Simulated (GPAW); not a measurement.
Ga:

```
Ga
1.0
     3.81696   -2.32663    0.00000
     3.81696    2.32663    0.00000
     0.00000    0.00000    4.48825
Ga
4
Direct
  0.66555 0.00969 0.25000
  0.00969 0.66555 0.75000
  0.33445 0.99031 0.75000
  0.99031 0.33445 0.25000
```

This isn't the form of Ga at room conditions, which is orthorhombic.

```yaml
Program: GPAW 26.7.0
Task: relaxation of cell and atoms
Functional: PBEsol
Dispersion: D3
Potentials_or_basis: PAW data sets generated in the run's folder for this functional
Cutoff: 600 eV
Basis: pw
k_mesh: 6 × 6 × 5
Occupations: fermi-dirac, width 0.05 eV
Spin: no spin polarisation
```

At the start: pressure -0.6 GPa; volume 19.93 Å³/atom.

**Question.** Where does the relaxation end?

**Answer.** Over 9 steps the energy falls by 3.8 meV/atom and the volume is 19.61 Å³/atom (-1.6 %); space group Cmcm (No. 63, to 0.05 Å).

Step by step:
| step | energy change (eV) | largest force (eV/Å) | pressure (GPa) | volume (Å³) |
| --- | --- | --- | --- | --- |
| 1 | 0.0000 | 0.0324 | -0.64 | 79.72 |
| 2 | -0.0006 | 0.0316 | -0.60 | 79.65 |
| 3 | -0.0075 | 0.0942 | 0.46 | 78.17 |
| 4 | -0.0082 | 0.0797 | 0.46 | 78.16 |
| 5 | -0.0119 | 0.0663 | 0.53 | 77.94 |
| 6 | -0.0124 | 0.0588 | 0.46 | 78.01 |
| 7 | -0.0152 | 0.0102 | -0.02 | 78.42 |
| 8 | -0.0152 | 0.0103 | -0.02 | 78.43 |
| 9 | -0.0153 | 0.0125 | -0.03 | 78.43 |

Final structure:
```cif
data_structure
_symmetry_space_group_name_H-M 'P 1'
_symmetry_Int_Tables_number 1
_cell_length_a 4.4586
_cell_length_b 4.4586
_cell_length_c 4.5143
_cell_angle_alpha 90.000
_cell_angle_beta 90.000
_cell_angle_gamma 60.930
_cell_volume 78.43
loop_
_atom_site_label
_atom_site_type_symbol
_atom_site_fract_x
_atom_site_fract_y
_atom_site_fract_z
_atom_site_occupancy
Ga1 Ga 0.66061 0.01825 0.25000 1
Ga2 Ga 0.01825 0.66061 0.75000 1
Ga3 Ga 0.33939 0.98175 0.75000 1
Ga4 Ga 0.98175 0.33939 0.25000 1
```

Caveat: the real-space grid changes only in steps as the cell moves; pairwise dispersion overbinds metals, which lowers pressure and volume.

Timing: the PBEsol+D3 cell relaxation behind this (4 atoms in its input) took 5 min of wall time on one thread of Arm Neoverse V1. The host was shared, so the time is rough.
